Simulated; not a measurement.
**CaCl2: response to a stretch of c alone**

The task here is to estimate one member of a computed series from the others.

Computed with an electronic-structure code (DFT r2SCAN, scalar-relativistic, plane waves, PAW, unless a step's input says otherwise).

2 further runs of the same task are left out: 2 set aside as unsound or not needed.

## The structure to begin with

It takes space group Pnnm (No. 58, orthorhombic). Conventional cell: a = 6.251 Å, b = 6.490 Å, c = 4.153 Å, α = 90.00°, β = 90.00°, γ = 90.00°. Around Ca (site symmetry 2/m) lie 6 Cl at 2.74 to 2.75 Å. Cl (site symmetry m) is surrounded by 3 Ca at 2.74 to 2.75 Å.

As a file:

```cif
data_structure
_symmetry_space_group_name_H-M 'P 1'
_symmetry_Int_Tables_number 1
_cell_length_a 6.2510
_cell_length_b 6.4899
_cell_length_c 4.1528
_cell_angle_alpha 90.000
_cell_angle_beta 90.000
_cell_angle_gamma 90.000
_cell_volume 168.47
loop_
_atom_site_label
_atom_site_type_symbol
_atom_site_fract_x
_atom_site_fract_y
_atom_site_fract_z
_atom_site_occupancy
Ca1 Ca 0.00000 0.00000 0.00000 1
Ca2 Ca 0.50000 0.50000 0.50000 1
Cl1 Cl 0.27216 0.33251 0.00000 1
Cl2 Cl 0.72784 0.66749 0.00000 1
Cl3 Cl 0.77216 0.16749 0.50000 1
Cl4 Cl 0.22784 0.83251 0.50000 1
```

It is the result of an earlier relaxation at this level (volume 28.08 Å³/atom; gap on the mesh: 6.02 eV).

Set-up of the first run:

input.yaml

```yaml
crystal:
  lattice:
    - [6.2510160101, 0.0, 0.0]
    - [0.0, 6.4899321943, 0.0]
    - [0.0, 0.0, 4.1527796676]
  atoms:
    - { symbol: Ca, position: [0.0, 0.0, 0.0] }
    - { symbol: Ca, position: [0.5, 0.5, 0.5] }
    - { symbol: Cl, position: [0.2721558731, 0.3325118478, 0.0] }
    - { symbol: Cl, position: [0.7278441269, 0.6674881522, 0.0] }
    - { symbol: Cl, position: [0.7721558731, 0.1674881522, 0.5] }
    - { symbol: Cl, position: [0.2278441269, 0.8325118478, 0.5] }
basis:
  ecutwfc: 500
kpoints:
  mp_grid: { grid: [4, 4, 6] }
hamiltonian:
  xc: r2scan
scf:
  occupations: { method: gaussian, width: 0.02 }
output:
  forces: true
  stress: true
  eigenvalues: true
```

The run is started by

```bash
dft run input.yaml --threads 1 --pin off --max-ram 2560MiB --backend cpu --events-out ev --progress --plain --runs-dir out
```

Among the steps run: Reference cell for the strains; Band edges over the zone; The cell strained by -1.0 %; The gap over the whole zone at -1.0 %; At +1.0 %; The gap over the whole zone at +1.0 %; Strain -2.0 %; Seeking the band edges at -2.0 %; Strain +2.0 %; Band edges over the zone at +2.0 %; Strain -3.0 %; Band edges over the zone at -3.0 %; At +3.0 %; The gap over the whole zone at +3.0 %.

One of the session's tables, all rows but one given; the rest of the session is left out.

Lengths are those of the vectors of the cell that was run; stresses in GPa:

| strain (%) | ΔE (meV/atom) | c (Å) |
| --- | --- | --- |
| -3.0 | 4.3 | 4.028 |
| -2.0 | ? | ? |
| -1.0 | 0.5 | 4.111 |
| +0.0 | 0.0 | 4.153 |
| +1.0 | 0.4 | 4.194 |
| +2.0 | 1.7 | 4.236 |
| +3.0 | 3.8 | 4.277 |

**Question.** Estimate the row for strain (%) = -2.0.

Worked estimate for «ΔE (meV/atom)». A straight line through the neighbours (-3.0, 4.3) and (-1.0, 0.5) gives 4.3 + (0.5 − 4.3) × (-2.0 + 3.0) / (-1.0 + 3.0) = 2.4; a parabola fitted to 3 rows on both sides gives 1.9.

As computed: ΔE (meV/atom): 1.9; c (Å): 4.070. In «ΔE (meV/atom)» the line misses by +0.5 and the parabola by 0.0.

ΔE is over the unstrained cell. Stress in GPa, positive in compression, on the Cartesian axes of the input.

Limits of these values: Warnings in the runs' records: stress scf threshold loose.

Run times: 15 timed runs behind this (inputs of 6 atoms) took 23 s to 2.9 min of wall time each (median 1.7 min), on one thread of Arm Neoverse V1 or Arm Neoverse V2. For example: r2SCAN single point, 23 s; r2SCAN relaxation (6 runs), 98 s to 2 min each; r2SCAN cell relaxation, 2.9 min. This isn't a like-for-like benchmark. The hosts were shared, so the times are rough. The program was a development build.
